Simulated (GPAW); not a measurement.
# Fe (P-1) in GPAW: single point with BLYP+D4

Aim: the single point of Fe with BLYP+D4.

All numbers are computed with GPAW 26.7.0; they aren't measurements. Logs are shortened: lines on timing, memory, paths and dates and some standing lists are left out, and cuts for length are marked. The log counts tension as positive stress, the text compression.

## 1. The cell of the first run

The typed cell holds 1 atom: a = 2.482 Å, b = 2.514 Å, c = 2.525 Å, α = 60.17°, β = 60.18°, γ = 58.97°.

This isn't the form of Fe at room conditions, which is bcc.

## 2. Single point, BLYP+D4, collinear spin, ferromagnetic start (cell sheared at random, sigma 0.01, atoms nudged by 0.01 Å)

The input, run.py:

```python
from ase.calculators.mixing import SumCalculator
from ase.dft.bandgap import bandgap
from ase.io import read, write
from ase.units import Bohr, GPa
from dftd4.ase import DFTD4
from gpaw import GPAW, PW, setup_paths
from gpaw.elf import elf_from_dft_calculation

setup_paths.insert(0, '.')

atoms = read('POSCAR')
atoms.set_initial_magnetic_moments([3.0])

calc = GPAW(mode=PW(600),
            xc='BLYP',
            kpts={'size': (13, 13, 13), 'gamma': True},
            occupations={'name': 'fermi-dirac', 'width': 0.05},
            nbands=12,
            convergence={'density': 1e-05, 'energy': 1e-05},
            eigensolver='davidson',
            maxiter=150,
            txt='gpaw.txt')
atoms.calc = SumCalculator([calc, DFTD4(method='blyp')])
energy = atoms.get_potential_energy()
forces = atoms.get_forces()
stress = atoms.get_stress()
calc.write('gs.gpw')
write('result.traj', atoms)
print(f'Energy: {energy:.6f} eV')
print('Forces (eV/A):')
print(forces.round(4))
print('Stress (GPa):', (stress / GPa).round(3))
print('Moments:', calc.get_magnetic_moments().round(3))
print('Fermi level:', round(calc.get_fermi_level(), 4), 'eV')
print(f'Gap: {bandgap(calc)[0]:.4f} eV, direct: {bandgap(calc, direct=True)[0]:.4f} eV')

# fields on the real-space grid
write('density.cube', atoms, data=calc.get_pseudo_density() * Bohr**3)
write('potential.cube', atoms, data=calc.get_electrostatic_potential())
write('spin.cube', atoms, data=(calc.get_pseudo_density(spin=0) - calc.get_pseudo_density(spin=1)) * Bohr**3)
write('elf.cube', atoms, data=elf_from_dft_calculation(calc).data)
```

The input, POSCAR:

```
Fe
1.0
    0.0246641800      1.7403151800      1.7688144000
    1.7693914500      0.0075797300      1.7858988500
    1.7912623400      1.7792705300     -0.0142911600
Fe
1
Direct
    0.0000000000      0.0000000000      0.0000000000
```

Potentials or basis: PAW data sets generated in the run's folder for this functional, pw.

On the command line:

```
> gpaw-setup -f BLYP Fe
> OMP_NUM_THREADS=1 python run.py
```

gpaw.txt:

```text
__  _  _
 | _ |_)|_||  |
 |__||  | ||/\| - 26.7.0

Input parameters:
  mode=PW(ecut=600.0),
  convergence={'density': 1e-05, 'energy': 1e-05},
  eigensolver=Davidson(niter=2),
  kpts=MonkhorstPack(size=(13, 13, 13), gamma=True),
  maxiter=150,
  nbands=12,
  occupations=Occupations(name='fermi-dirac', width=0.05),
  xc=XC(name='BLYP')

Diagonalizing LCAO Hamiltonian
Converting LCAO to pw mode

       Fe

Atoms  # Å, Bohr magnetons
|   | symbol |        x |        y |        z |    initial magnetic moments |
|---|--------|----------|----------|----------|-----------------------------|
| 0 |     Fe | 0.000000 | 0.000000 | 0.000000 | ( 0.0000,  0.0000,  3.0000) |

Unit cell  # Å
| periodic |        x |        y |         z |  lengths |    angles |
|----------|----------|----------|-----------|----------|-----------|
|      yes | 0.024664 | 1.740315 |  1.768814 | 2.481534 | 60.169539 |
|      yes | 1.769391 | 0.007580 |  1.785899 | 2.514008 | 60.182495 |
|      yes | 1.791262 | 1.779271 | -0.014291 | 2.524803 | 58.971704 |

Number of symmetries: 2
Symmetry operations  # r_c * U_cc + t_c -> r_c
|   | kind |            matrix            |
|---|------|------------------------------|
| 0 |  E   |  1, 0, 0,  0, 1, 0,  0, 0, 1 |
| 1 |  i   | -1, 0, 0,  0,-1, 0,  0, 0,-1 |

BZ-sampling:
  Number of BZ points: 2197
  Number of IBZ points: 1099

  Monkhorst-Pack size: [13, 13, 13]
  Monkhorst-Pack shift: [0, 0, 0]

K-points  # in reciprocal-cell coordinates
|      |                                coordinates |     weight |
|------|--------------------------------------------|------------|
|    0 | (  0.00000000,   0.00000000,   0.00000000) | 0.00045517 |
|    1 | (  0.00000000,   0.00000000,   0.07692308) | 0.00091033 |
|    2 | (  0.00000000,   0.00000000,   0.15384615) | 0.00091033 |
|    3 | (  0.00000000,   0.00000000,   0.23076923) | 0.00091033 |
|    4 | (  0.00000000,   0.00000000,   0.30769231) | 0.00091033 |
|    5 | (  0.00000000,   0.00000000,   0.38461538) | 0.00091033 |
|    6 | (  0.00000000,   0.00000000,   0.46153846) | 0.00091033 |
|    7 | (  0.00000000,   0.07692308,  -0.46153846) | 0.00091033 |
|    8 | (  0.00000000,   0.07692308,  -0.38461538) | 0.00091033 |
|    9 | (  0.00000000,   0.07692308,  -0.30769231) | 0.00091033 |
|  ... |                                            |            |
| 1098 | (  0.46153846,   0.46153846,   0.46153846) | 0.00091033 |

Plane wave coefficients: 380
Cutoff: 600.0 eV

Spin-components: 2 (collinear spins)
Bands:           12
Projectors:      6
Spin-degeneracy: 1
Datatype:        complex128

Parallelization:
  kpt:    1
  domain: 1
  band:   1

Density:
  Valence electrons: 8.0
  Components: 2
  Grid points: [15 15 15]
  Charge: 0.0  # |e|

Potential:
  Grid points: [15 15 15]

species:
  Fe:
    name:    Iron
    Z:       26.0
    valence: 8
    core:    18
    charge:  0.0  # [|e|]
    compensation charges:
      type: gauss
      rc: 0.33  # [Å]
      lmax: 2
    cutoffs:
      filter: 2.06  # [Å]
      core: 2.67  # [Å]
    projectors
    | kind |    occ | energy [eV] | rcut [Å] |
    |------|--------|-------------|----------|
    |   4s |  2.000 |      -5.222 |    1.164 |
    |   4p |  0.000 |      -1.269 |    1.058 |
    |   3d |  6.000 |      -7.402 |    1.058 |
    |    s |        |      21.990 |    1.164 |
    |    p |        |      25.942 |    1.058 |
    |    d |        |      19.810 |    1.058 |

    Using partial waves for Fe as LCAO basis

Reference energy: -34628.273194  # eV

eigensolver:
  Davidson
  Converge bands: occupied
  niter=2

density mixing:
  MSR1-Mixer
  Pratt-step length: 0.05
  Maximum mixing coefficient: 0.75
  Old densities: 10
  SVD Regularization: 0.005
  Good broyden scale: 1.0
  Trust region scale: 1.0
  Backstep threshold: 4.0
  History deletion threshold: 6.0
  Fourier metric: weight=20.0, sigma=0.015

occupation numbers:
  Fermi-Dirac:
    width: 0.0500  # eV

poisson solver:
  ecut: 4800.0  # eV

xc functional:
  name: BLYP with 2 nearest neighbor stencil

convergence criteria:
- Maximum integral of absolute [dens]ity change: 1e-05 electrons / valence electron
- Maximum [total energy] change in last 3 cyles: 1e-05 eV / valence electron
- Maximum integral of absolute [eigenst]ate change: 4e-08 eV^2 / valence electron
maximum number of iterations: 150

SCF iterations
|iter     | |      energy | eigst |  dens |  magmom |
|---------|-|-------------|-------|-------|---------|
|iter:   1| |   -7.592387 | +0.21 |       |  +3.0054|
|iter:   2| |   -7.610270 | -1.15 | -1.05 |  +2.9786|
|iter:   3| |   -7.729354 | -1.67 | -1.07 |  +2.5839|
|iter:   4| |   -7.695162 | -2.18 | -1.27 |  +2.6059|
|iter:   5| |   -7.720720 | -2.40 | -1.37 |  +2.3320|
|iter:   6| |   -7.731716 | -3.01 | -1.75 |  +2.1141|
|iter:   7| |   -7.749163 | -2.08 | -1.60 |  +1.2650|
|iter:   8| |   -7.774599 | -1.90 | -1.45 |  +0.8014|
|iter:   9| |   -7.781034 | -2.78 | -1.60 |  +1.2504|
|iter:  10| |   -7.776334 | -2.34 | -2.03 |  +0.7492|
|iter:  11| |   -7.783162 | -2.53 | -1.61 |  +1.2092|
|iter:  12| |   -7.785784 | -3.18 | -2.27 |  +1.0227|
|iter:  13| |   -7.785615 | -4.41 | -2.55 |  +1.0781|
|iter:  14| |   -7.785724 | -5.22 | -3.27 |  +1.0635|
|iter:  15| |   -7.785664 | -5.67 | -3.57 |  +1.0725|
|iter:  16| |   -7.785690c| -6.55 | -3.53 |  +1.0683|
|iter:  17| |   -7.785697c| -7.18 | -4.20 |  +1.0671|
|iter:  18| |   -7.785697c| -8.50c| -5.16c|  +1.0670|

Converged in 18 steps
Energy contributions relative to reference atoms: (reference = -34628.273194)

Energy contributions:
  Kinetic:           7.133863
  Coulomb:          -6.383044
  Zero:              0.041626
  External:          0.000000
  Xc:               -8.572161
  Entropy:          -0.011961
  Spinorbit:         0.000000
  ----------------------------
  Free energy:      -7.791678
  Extrapolated:     -7.785697

dipole moment: (-8.833151, -8.689880, -8.722541)  # |e|*Ang

Total magnetic moment: (0.000000, 0.000000, 1.067038)

Local magnetic moments
|        x |        y |        z |
|----------|----------|----------|
| 0.000000 | 0.000000 | 1.079582 |  # Fe   0

Fermi level: 10.938
Eigenvalues  # (at kpt = [0.000, 0.000, 0.000])
| band index |      eig [eV] | occ [0-1] |      eig [eV] | occ [0-1] |
|------------|---------------|-----------|---------------|-----------|
|          0 |         2.462 |     1.000 |         2.547 |     1.000 |
|          1 |         8.958 |     1.000 |         9.640 |     1.000 |
|          2 |         9.032 |     1.000 |         9.723 |     1.000 |
|          3 |         9.244 |     1.000 |         9.971 |     1.000 |
|          4 |         9.992 |     1.000 |        11.612 |     0.000 |
|          5 |        10.092 |     1.000 |        11.745 |     0.000 |
|          6 |        20.023 |     0.000 |        20.784 |     0.000 |
|          7 |        20.043 |     0.000 |        20.821 |     0.000 |
|          8 |        20.056 |     0.000 |        20.834 |     0.000 |
|          9 |        33.890 |     0.000 |        33.689 |     0.000 |
|         10 |        37.853 |     0.000 |        38.147 |     0.000 |
|         11 |        38.394 |     0.000 |        38.652 |     0.000 |

No gap
No difference between direct/indirect transitions

Forces  # eV/Ang
|       x |       y |       z |
|---------|---------|---------|
| 0.00000 | 0.00000 | 0.00000 |  # Fe   0

Stress tensor  # eV/Ang^3
|        x |         y |         z |
|----------|-----------|-----------|
| 0.004919 |  0.024160 |  0.000624 |
| 0.024160 | -0.001658 | -0.015485 |
| 0.000624 | -0.015485 |  0.015866 |

# Writing to gs.gpw (mode='')
```

It took 2.2 min on 1 thread of AMD EPYC 9R45 (Zen 5), shared host; peak memory 0.39 GiB.

Results:

```yaml
Free_energy: -8.4868 eV
Pressure: -11.0 GPa
Band_gap_on_the_k_mesh: none (metal or under the smearing width)
Net_moment: 1.07 μB per cell
Site_moments: Fe +1.08 μB
Dispersion_energy_per_atom: -0.695 eV
```

Caveat: pairwise dispersion overbinds metals, which lowers pressure and volume.
